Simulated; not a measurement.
The system is Mg5Se.

```
Se Mg
1.0
     5.42047   -1.72051    0.00000
     5.42047    1.72051    0.00000
    -2.39049    0.00000    7.55143
Se Mg
1 5
Direct
  0.58323 0.58323 0.70353
  0.27959 0.27959 0.67299
  0.95013 0.95013 0.45440
  0.65687 0.65687 0.29167
  0.33964 0.33964 0.10467
  0.02386 0.02386 0.93941
```

The cell comes from a database or a generator and needn't be the stable form of this composition.

A run of the program on this cell left the log below. Logs are shortened: lines on timing, memory, paths and dates and some standing lists are left out, and cuts for length are marked.

```text
Warning: RAYON_NUM_THREADS=2 ignored (pool sized by the plan → 2); use --threads N
scf.n_extra_bands = 15 over 33 filled bands (N_el = 66.0): the run solves 48 bands
Engine: dft, x86_64-unknown-linux-gnu
Pseudopotentials: kind: paw
Pseudopotential: Se, paw, valence charge 16, recommended cutoff 420 eV (normal), Se.paw
Pseudopotential: Mg, paw, valence charge 10, recommended cutoff 420 eV (normal), Mg.paw
Functional definition: PBEsol
  exchange = pbesol_x
  correlation = pbesol_c
Crystal: 6 atoms, lattice volume = 140.849 Å³
Basis set: ecut = 420 eV, 2765 PW (Γ), exchange–correlation on 80×80×108 points (8 copies of the dense FFT grid, shifted against one another)
Bands: 48, of which v1, the nominal top of the filled ones, is band 33 counted from 1 (32 counted from 0)
Symmetry: 2 space group operations
Space group: Cm (ITA 8), of the structure as read, at distance tolerance 5.2e-5 Å
k-points: 78 of 256 (time reversal used)
Non-local potential: Se, projectors of the file, l = 0: 2, l = 1: 2, l = 2: 3, l = 3: 1
Non-local potential: Mg, projectors of the file, l = 0: 3, l = 1: 2, l = 2: 1
PAW form: soft (Blöchl's): semilocal exchange-correlation on the pseudo side does not see the compensation charge
PAW frozen core: Se, regenerated for the run's functional, and the local potential with it (the file was generated under x = pbe(κ = 0.804, μ = 0.2195149727645171), c = pbe(β = 0.06672455060314922))
PAW frozen core: Mg, regenerated for the run's functional, and the local potential with it (the file was generated under x = pbe(κ = 0.804, μ = 0.2195149727645171), c = pbe(β = 0.06672455060314922))
[... 32 lines left out ...]
  E_paw        = -3275.313338  (= ΣΔE_a)
  E_vpaw       = 80.932757  (= ΣTr[D̂ρ^β])
  E_aug_tail   = -0.000607  (compensation charges beyond the density's cutoff)
  E_ewald      = -5162.970666
  E_core_change = 1.302762  (= ΣΔE_core)
  E_smearing   = -0.016631  (= −TS)
  E_closure    = -0.000000  (closes the sum)
  Σ components = -14985.768366   (vs F -14985.768366, Δ=0.00e0)
--- Forces (eV/Å), atoms counted from 1 ---
  atom   1  Se     0.02214493     0.00000000    -0.00550894
  atom   2  Mg    -0.05337094     0.00000000    -0.00899458
  atom   3  Mg     0.03809483    -0.00000000     0.10559303
  atom   4  Mg    -0.00540936     0.00000000     0.04052632
  atom   5  Mg    -0.00856592     0.00000000    -0.03294405
  atom   6  Mg     0.00711549    -0.00000000    -0.09868601
  max |Σ_I F_I| component: 1.42e-5 eV/Å
--- Stress (GPa, compression-positive) ---
       -1.511693       0.000000       0.212086
        0.000000      -0.344522       0.000000
        0.212086       0.000000      -1.181511
  P = ⅓ Tr σ = -1.0126 GPa (-10.126 kbar)
--- Band table (eV; the first three rows and the last of 78) ---
  k-point 0: bands = ["-69.9246", "-69.7461", "-69.7190", "-69.6580", "-69.6421", "-41.7565", "-41.7557", "-41.7278", "-41.7247", "-41.7131", "-36.8748", "-36.8619", "-36.8585", "-36.6893", "-36.6868", "-36.6860", "-36.6659", "-36.6646", "-36.6523", "-36.6086", "-36.6023", "-36.5940", "-36.5841", "-36.5779", "-36.5732", "-7.7326", "0.4012", "0.6771", "1.5913", "3.4494", "4.3924", "4.8939", "5.3314", "6.2329", "8.0445", "8.8790", "9.5756", "9.7829", "10.3301", "10.7541", "12.3316", "13.1235", "13.2169", "13.3035", "14.1516", "14.4562", "15.0207", "15.1372"]
  k-point 1: bands = ["-69.9246", "-69.7461", "-69.7190", "-69.6580", "-69.6421", "-41.7565", "-41.7557", "-41.7278", "-41.7247", "-41.7131", "-36.8748", "-36.8619", "-36.8585", "-36.6893", "-36.6867", "-36.6860", "-36.6659", "-36.6646", "-36.6523", "-36.6087", "-36.6023", "-36.5940", "-36.5841", "-36.5779", "-36.5732", "-7.7315", "-0.0366", "1.3521", "1.6151", "3.0891", "4.8811", "4.8940", "5.5070", "5.6206", "7.5302", "8.1614", "9.2628", "10.6059", "11.1577", "12.1915", "12.3527", "12.9018", "13.1641", "13.7586", "13.8582", "14.3863", "14.4510", "14.9495"]
  k-point 2: bands = ["-69.9246", "-69.7461", "-69.7190", "-69.6580", "-69.6421", "-41.7565", "-41.7557", "-41.7278", "-41.7247", "-41.7131", "-36.8748", "-36.8619", "-36.8585", "-36.6893", "-36.6867", "-36.6860", "-36.6659", "-36.6646", "-36.6523", "-36.6087", "-36.6023", "-36.5940", "-36.5842", "-36.5779", "-36.5732", "-7.7304", "-0.2292", "1.5314", "2.1704", "2.5553", "4.8671", "4.8941", "5.7049", "6.2039", "6.4020", "7.2703", "10.1084", "10.8111", "12.1891", "12.3186", "12.7807", "13.0556", "13.4512", "13.6644", "13.9019", "14.3290", "14.5691", "14.9484"]
  k-point 77: bands = ["-69.9246", "-69.7461", "-69.7190", "-69.6580", "-69.6421", "-41.7565", "-41.7557", "-41.7278", "-41.7247", "-41.7131", "-36.8748", "-36.8619", "-36.8585", "-36.6892", "-36.6866", "-36.6860", "-36.6659", "-36.6642", "-36.6525", "-36.6085", "-36.6023", "-36.5941", "-36.5841", "-36.5779", "-36.5738", "-7.6850", "-0.0205", "0.7833", "1.6582", "2.9635", "3.9998", "4.8637", "5.5799", "7.2558", "7.8849", "9.1924", "10.4112", "11.0007", "11.6469", "11.8294", "11.8876", "12.2962", "13.0595", "13.2711", "13.6573", "14.2750", "14.7939", "15.4271"]
```

Q: What input gives this log?

A: Density of states with PBEsol, no spin polarisation. The files as run (others can give the same):

input.yaml
```yaml
crystal:
  lattice:
    - [5.420468, -1.720512, 0.0]
    - [5.420468, 1.720512, 0.0]
    - [-2.390487, 0.0, 7.551429]
  atoms:
    - { symbol: Se, position: [0.583233, 0.583233, 0.703526] }
    - { symbol: Mg, position: [0.279588, 0.279588, 0.672988] }
    - { symbol: Mg, position: [0.95013, 0.95013, 0.454399] }
    - { symbol: Mg, position: [0.656875, 0.656875, 0.29167] }
    - { symbol: Mg, position: [0.339645, 0.339645, 0.10467] }
    - { symbol: Mg, position: [0.023862, 0.023862, 0.939414] }
hamiltonian:
  xc: pbesol
  pseudopotentials: { kind: paw }
kpoints:
  mp_grid: { grid: [8, 8, 4] }
scf:
  occupations: { method: fermi_dirac, width: 0.05 }
  n_extra_bands: 15
output:
  forces: true
  stress: true
  eigenvalues: true
  dos: { projected: false, de: 0.05, nscf_kmesh: { grid: [12, 12, 6] } }
  write_density: true
  write_potential: true
  elf: true
  volumetric_format: npy
```

Potentials or basis: built-in PAW.
Run with:
```bash
$ dft run input.yaml --threads 2 --pin off --max-ram 5632MiB --backend cpu --events-out ev --progress --plain --runs-dir out
```

Caveat: the PAW data sets come from PBE, with cores solved anew for the run's functional, which leaves a small shift of forces and pressure.

Run time: the run behind this (6 atoms in its input) took 30 s of wall time on 2 threads of Intel Xeon 6975P-C (Granite Rapids), with a peak memory of 1.1 GiB. The host was shared with other jobs. The program was a development build.
